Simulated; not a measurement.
# Debugging a calculation of MnGa4

The input below was meant for crystalline MnGa4, with r2SCAN, plane waves and PAW.

```yaml
crystal:
  lattice:
    - [-2.77186439, 2.77186439, 2.77186439]
    - [2.77186439, -2.77186439, 2.77186439]
    - [2.77186439, 2.77186439, -2.77186439]
  atoms:
    - { symbol: Mn, position: [0.0, 0.0, 0.0], spin: 1.26 }
    - { symbol: Ga, position: [0.0, 0.0, 0.5] }
    - { symbol: Ga, position: [0.0, 0.5, 0.0] }
    - { symbol: Ga, position: [0.5, 0.0, 0.0] }
    - { symbol: Ga, position: [0.5, 0.5, 0.5] }
basis:
  ecutwfc: 500
kpoints:
  mp_grid: { grid: [10, 10, 10] }
hamiltonian:
  xc: r2scan
scf:
  occupations: { method: fixed }
output:
  forces: true
  stress: true
  eigenvalues: true
  populations: true
magnetization:
  spin_polarized: true
```

Command:

```bash
dft run input.yaml --threads 1 --pin off --max-ram 2560MiB --backend cpu --events-out ev --progress --plain --runs-dir out
```

From the log:

```text
Error: inconsistent input (scf.occupations.method, magnetization): a σ = 0 step fill (method: fixed, or a smearing width below the step floor) cannot realise an odd electron count (67) without a locked total moment — the per-k integer fill puts the same N_el/2 bands in each spin channel …
```

Task: What is wrong, and how is it cured?

Result: The fault is fixed occupations on a metal. Without a lock, fixed occupations put as many bands into one spin channel as into the other, which a net moment or an odd electron count rules out, and in a metal no fixed count holds at every k-point. The cure is a smearing.

The change to the input (which also takes the starting moments of the reference run):

```diff
 crystal:
   atoms:
-    - { symbol: Mn, position: [0.0, 0.0, 0.0], spin: 1.26 }
+    - { symbol: Mn, position: [0.0, 0.0, 0.0], spin: 1.24 }
 scf:
-  occupations: { method: fixed }
+  occupations: { method: gaussian, width: 0.1 }
```

With the mended input the run converges and gives a pressure of 0.18 GPa, no gap, site moments (μB) Mn +1.14.

The mended run took 95 s on 1 thread of Arm Neoverse V1, with other jobs on the host, peak memory 0.79 GiB.